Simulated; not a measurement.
**CaMg₂Bi₂: what changed settings do**

All trials start from this input:

```yaml
crystal:
  lattice:
    - [4.7236010404, 0.0, 0.0]
    - [-2.3618005202, 4.0907584983, 0.0]
    - [0.0, 0.0, 7.6512]
  atoms:
    - { symbol: Ca, position: [0.0, 0.0, 0.0] }
    - { symbol: Mg, position: [0.3333333333, 0.6666666667, 0.6301] }
    - { symbol: Mg, position: [0.6666666667, 0.3333333333, 0.3699] }
    - { symbol: Bi, position: [0.3333333333, 0.6666666667, 0.2413] }
    - { symbol: Bi, position: [0.6666666667, 0.3333333333, 0.7587] }
basis:
  ecutwfc: 420
kpoints:
  mp_grid: { grid: [6, 6, 2] }
hamiltonian:
  xc: pbe
scf:
  occupations: { method: gaussian, width: 0.1 }
output:
  forces: true
  stress: true
  eigenvalues: true
```

Command:

```bash
dft run input.yaml --threads 1 --pin off --max-ram 1331MiB --backend cpu --events-out ev --progress --plain --runs-dir out
```

The run converges in 7 SCF iterations on 14 irreducible k-points: pressure 1.57 GPa, largest force 0.128 eV/Å, gap on the sampled k-points 0.58 eV.

Settings here are deliberately varied, not converged. Each trial's input is given as a difference from the reference's; energies are extrapolated to zero smearing where there is one, and pressure is positive in compression.

Trial 1 (origin moved):

```diff
 crystal:
   atoms:
-    - { symbol: Ca, position: [0.0, 0.0, 0.0] }
-    - { symbol: Mg, position: [0.3333333333, 0.6666666667, 0.6301] }
-    - { symbol: Mg, position: [0.6666666667, 0.3333333333, 0.3699] }
-    - { symbol: Bi, position: [0.3333333333, 0.6666666667, 0.2413] }
-    - { symbol: Bi, position: [0.6666666667, 0.3333333333, 0.7587] }
+    - { symbol: Ca, position: [0.104, 0.498, 0.684] }
+    - { symbol: Mg, position: [0.4373333333, 1.1646666667, 1.3141] }
+    - { symbol: Mg, position: [0.7706666667, 0.8313333333, 1.0539] }
+    - { symbol: Bi, position: [0.4373333333, 1.1646666667, 0.9253] }
+    - { symbol: Bi, position: [0.7706666667, 0.8313333333, 1.4427] }
 basis:
-  ecutwfc: 420
+  ecutwfc: 190
 kpoints:
-  mp_grid: { grid: [6, 6, 2] }
+  mp_grid: { grid: [6, 4, 1] }
 hamiltonian:
-  xc: pbe
+  xc: blyp
 output:
+  populations: true
```

The run converges in 8 SCF iterations on 14 irreducible k-points: pressure 4.42 GPa (unreliable at so low a cutoff), largest force 0.104 eV/Å (unreliable too), gap on the sampled k-points 0.37 eV. It warns that the cutoff lies under the recommended one, 420 eV for these potentials; that the mesh lowers the symmetry. Forces of BLYP on these PAW sets can be off by 10 %.

Trial 2:

```diff
-basis:
-  ecutwfc: 420
+basis: {}
 scf:
-  occupations: { method: gaussian, width: 0.1 }
+  occupations: { method: methfessel_paxton, width: "0.02 Ry" }
 output:
+  populations: true
```

The run converges in 7 SCF iterations on 14 irreducible k-points: energy 0.07 meV per atom above the reference, pressure 1.58 GPa, largest force 0.129 eV/Å.

Trial 3:

```diff
 hamiltonian:
-  xc: pbe
+  xc: pw92
 scf:
+  max_iter: 80
+  convergence: { dr2_threshold: "1e-8 eV" }
```

The run converges in 8 SCF iterations on 14 irreducible k-points: pressure -1.46 GPa, largest force 0.082 eV/Å, gap on the sampled k-points 0.48 eV. It warns that the SCF threshold is loose for the stress.

Trial 4:

```diff
 basis:
-  ecutwfc: 420
+  ecutwfc: 640
 kpoints:
-  mp_grid: { grid: [6, 6, 2] }
+  mp_grid: { grid: [3, 3, 1] }
```

The run converges in 7 SCF iterations on 3 irreducible k-points: energy 21.2 meV per atom above the reference, pressure 1.52 GPa, largest force 0.290 eV/Å, gap on the sampled k-points 0.56 eV.

Trial 5 (origin moved):

```diff
 crystal:
   atoms:
-    - { symbol: Ca, position: [0.0, 0.0, 0.0] }
-    - { symbol: Mg, position: [0.3333333333, 0.6666666667, 0.6301] }
-    - { symbol: Mg, position: [0.6666666667, 0.3333333333, 0.3699] }
-    - { symbol: Bi, position: [0.3333333333, 0.6666666667, 0.2413] }
-    - { symbol: Bi, position: [0.6666666667, 0.3333333333, 0.7587] }
+    - { symbol: Ca, position: [0.865, 0.799, 0.472] }
+    - { symbol: Mg, position: [1.1983333333, 1.4656666667, 1.1021] }
+    - { symbol: Mg, position: [1.5316666667, 1.1323333333, 0.8419] }
+    - { symbol: Bi, position: [1.1983333333, 1.4656666667, 0.7133] }
+    - { symbol: Bi, position: [1.5316666667, 1.1323333333, 1.2307] }
 kpoints:
-  mp_grid: { grid: [6, 6, 2] }
+  mp_grid: { grid: [3, 3, 1], shift: [0, 0, 0.5] }
+  band_path: { path: [[0, 0, 0], [0.5, 0, 0], [0.5, 0.5, 0.5]], npoints: 4 }
 scf:
+  n_extra_bands: 5
```

The run converges in 6 SCF iterations on 3 irreducible k-points: energy 109 meV per atom above the reference, pressure 1.94 GPa, largest force 0.078 eV/Å, gap on the sampled k-points 1.65 eV.

Cost: 6 timed runs behind this (inputs of 5 atoms) took 5.2 to 11 s of wall time each (median 7.5 s), on one thread (processor not recorded). Among them: BLYP single point, 5.2 s; PBE single point (4 runs), 5.4 to 11 s each. This isn't a like-for-like benchmark. The program was a development build.
